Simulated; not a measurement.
# NaNiO2 (R-3m): equation of state

An exercise on one series of results from a longer session: the logs are not shown, and one member is left open.

Computed with an electronic-structure code (DFT PBE+U (U_eff = 6.2 eV on Ni 3d), scalar-relativistic, plane waves, PAW, unless a step's input says otherwise).

These runs use a low cutoff (300 eV) and a coarse mesh on purpose, to show what cheap settings give: their numbers aren't properties of the material.

**Starting point**

The structure is trigonal, space group R-3m (No. 166). Conventional cell: a = 3.032 Å, b = 3.032 Å, c = 15.915 Å, α = 90.00°, β = 90.00°, γ = 120.00°. Around Na (site symmetry -3m) lie 6 O at 2.38 Å. Ni (site symmetry -3m) is surrounded by 6 O at 2.04 Å. O (site symmetry 3m) has 3 Ni at 2.04 Å and 3 Na at 2.38 Å as nearest neighbours.

As a file:

```cif
data_structure
_symmetry_space_group_name_H-M 'R-3m:H'
_symmetry_Int_Tables_number 166
_cell_length_a 3.0322
_cell_length_b 3.0322
_cell_length_c 15.9153
_cell_angle_alpha 90.000
_cell_angle_beta 90.000
_cell_angle_gamma 120.000
_cell_volume 126.72
loop_
_atom_site_label
_atom_site_type_symbol
_atom_site_symmetry_multiplicity
_atom_site_Wyckoff_symbol
_atom_site_fract_x
_atom_site_fract_y
_atom_site_fract_z
_atom_site_occupancy
Na1 Na 3 b 0.66667 0.33333 0.83333 1
Ni1 Ni 3 a 0.00000 0.00000 0.00000 1
O1 O 6 c 0.33333 0.66667 0.93444 1
```

This cell comes from an earlier session at PBE+U (U_eff = 6.2 eV on Ni 3d): 10.560 Å³/atom at -0.01 GPa, on a 6×6×6 mesh.

Volume factors to run: 0.980, 1.020, 0.960, 1.040.

Set-up of the first run:

Contents of input.yaml:

```yaml
crystal:
  lattice:
    - [1.5059241424, 0.8694457092, 5.2694908532]
    - [-1.5059241424, 0.8694457092, 5.2694908532]
    - [0.0, -1.7388914178, 5.2694908533]
  atoms:
    - { symbol: Na, position: [0.5, 0.5, 0.5] }
    - { symbol: Ni, position: [0.0, 0.0, 0.0], spin: 1.56 }
    - { symbol: O, position: [0.2677779019, 0.2677779019, 0.2677779019] }
    - { symbol: O, position: [0.7322220981, 0.7322220981, 0.7322220981] }
basis:
  ecutwfc: 300
  ecutrho_ratio: 4
kpoints:
  mp_grid: { grid: [6, 6, 6] }
hamiltonian:
  xc: pbe
  hubbard:
    sites:
      - { species: Ni, l: d, u_eff: 6.2, starting_ns: start.occupation_matrices }
    ns_hold: { iters: 6 }
scf:
  occupations: { method: gaussian, width: 0.05 }
  lower_state_search: "off"
output:
  forces: true
  stress: true
  eigenvalues: true
  populations: true
magnetization:
  spin_polarized: true
relax:
  f_tol: 0.01
  max_steps: 40
  cell: { stress_tol: 0.1, fix: [volume] }
```

The open shells start from the occupation matrices of the run at the neighbouring geometry (file start.occupation_matrices).

Started as:

```bash
dft run input.yaml --threads 2 --pin off --max-ram 5120MiB --backend cpu --events-out ev --progress --plain --runs-dir out
```

Steps of the session up to this table: At 0.980 of the relaxed volume; Scaling the volume by 1.020; Scaling the volume by 0.960; Volume × 1.040.

One of the session's tables, all rows but one given; the rest of the session is left out.

It belongs to the step «Energy and pressure against volume». 

| volume (Å³/atom) | energy (meV/atom) | pressure (GPa) | moment of atom 2 (μB) |
| --- | --- | --- | --- |
| 10.138 | 6.05 | 4.38 | 1.39 |
| 10.349 | 1.38 | 1.97 | 1.41 |
| 10.560 | 0.00 | -0.01 | 1.42 |
| 10.772 | ? | ? | ? |
| 10.983 | 6.21 | -3.63 | 1.46 |

**Question.** Estimate the row for volume (Å³/atom) = 10.772.

Worked estimate for «energy (meV/atom)». A straight line through the neighbours (10.560, 0.00) and (10.983, 6.21) gives 0.00 + (6.21 − 0.00) × (10.772 − 10.560) / (10.983 − 10.560) = 3.11; a parabola fitted to 3 rows on both sides gives 1.62.

The run gave: energy (meV/atom): 0.76; pressure (GPa): -1.90; moment of atom 2 (μB): 1.44. In «energy (meV/atom)» the line misses by +2.35 and the parabola by +0.86.

Caveats from the session: Warnings in the runs' records: filled band counts differ across k points, cutoff below recommended, stability check not made.

Cost: 5 of the runs behind this (inputs of 4 atoms) needed 28 to 45 s of wall time each (median 38 s), on 2 threads of AMD EPYC (Zen 3). The hosts were shared, so the times are rough. The program was a development build.
